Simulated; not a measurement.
The system is AlN.

```
Al N
1.0
     3.31212    0.00000    0.00000
    -1.65606    2.86838    0.00000
     0.00000    0.00000    4.18756
Al N
2 2
Direct
  0.66667 0.33333 0.25000
  0.33333 0.66667 0.75000
  0.66667 0.33333 0.75000
  0.33333 0.66667 0.25000
```

Measurements of this composition are mostly on another form, of space group No. 186.

Base run:

| Property | Result |
| --- | --- |
| Program | unnamed code |
| Functional | PBEsol |
| Potentials or basis | all-electron LAPW, scalar-relativistic |
| Cutoff | 338 eV (chosen from the basis error) |
| Basis error allowed | 0.002 eV/atom |
| k mesh | 9 × 9 × 7 |
| Occupations | fermi-dirac, width 0.05 eV |
| Spin | no spin polarisation |

Its results: band gap on the k mesh 3.18 eV, direct; pressure -3.5 GPa.

Problem. The run is repeated on the same cell with these changes: functional from PBEsol to r2SCAN. What comes out?

Solution. Band gap on the k mesh 3.85 eV, direct; pressure -4.9 GPa.

r2SCAN gives the wider gap, since meta-GGAs in the generalised Kohn-Sham scheme recover part of the derivative discontinuity.

Wall time of the runs with 4 atoms in the input: PBEsol band structure, 6.7 s; r2SCAN band structure, 7.8 s. They ran on 2 threads of Intel Xeon Platinum 8488C (Sapphire Rapids). Each time covers all that its run computed. The hosts were shared, and the program was a development build.
